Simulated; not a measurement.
## From barrier to diffusion: H in BP

These are results of DFT PBE, scalar-relativistic, plane waves, PAW, not measurements. (420 eV cutoff, 2×2×2 k-mesh, shifted by half a step, Gaussian smearing of 0.02 eV, no spin polarisation)

Host crystal, relaxed:

```
B P
1.0
     3.19974    0.00000    0.00000
    -1.59987    2.77106    0.00000
     0.00000    0.00000    5.30562
B P
2 2
Direct
  0.66667 0.33333 0.50038
  0.33333 0.66667 0.00038
  0.66667 0.33333 0.87462
  0.33333 0.66667 0.37462
```

In a supercell of 32 host sites with charge -1, interstitial H hops to an equivalent place, moving 2.65 Å. Climbing-image nudged elastic band at fixed cell; the order of the saddle wasn't checked, and the small cell leaves errors of about a tenth of an eV. Zero-point motion and tunnelling, which matter for H, are left out.

```csv
image,path (Å),E − E(0) (eV)
0,0.00,0.000
1,0.48,0.272
2,0.96,0.888
3,1.44,1.342
4,1.85,0.926
5,2.26,0.266
6,2.66,0.000
```

**Question.** What are the barriers forward and back, and what attempt frequency does the shape suggest?

**Answer.** Forward 1.34 eV, back 1.34 eV, the ends being level. For a sinusoidal profile E_b sin²(πx/l), with the H atom alone moving, ν = (1/l)√(E_b/2m) = 3.0×10¹³ s⁻¹, within an order of magnitude of the customary 10¹³ s⁻¹; a true prefactor needs the vibrations at the minimum and at the saddle.

**Question.** With ν = 10¹³ s⁻¹, give the forward jump rate along this one path, the wait 1/k for that jump, the diffusivity D ≈ l²k and the distance √(Dt) covered in an hour at 300, 600 and 1000 K, taking the host as solid throughout.

**Answer.** k = ν exp(−E_b/k_BT):
| T (K) | k (1/s) | wait (s) | D (cm²/s) | √(Dt) in 1 h (nm) |
| --- | --- | --- | --- | --- |
| 300 | 2.8×10⁻¹⁰ | 3.5×10⁹ | 2.0×10⁻²⁵ | 2.7×10⁻⁴ |
| 600 | 53 | 0.019 | 3.7×10⁻¹⁴ | 116 |
| 1000 | 1.7×10⁶ | 5.8×10⁻⁷ | 1.2×10⁻⁹ | 2.1×10⁴ |

D = l²k holds for six equivalent jumps in three dimensions (z l²k/6) and is a scale otherwise. Long-range transport needs a connected net of such jumps, and traps slow it. D is that of an interstitial already there. An error of 0.1 eV in the barrier changes k by a factor of 48 at 300 K and 3.2 at 1000 K.

Timing: a run of the PBE path search behind this (33 atoms in its input) took 2.5 min of wall time on 4 threads of Arm Neoverse V1, with a peak memory of 1.8 GiB. Command: `dft run input.yaml --threads 4 --pin off --max-ram 8192MiB --backend cpu --events-out ev --progress --plain --runs-dir out`. The machine was shared, and the program was a development build.
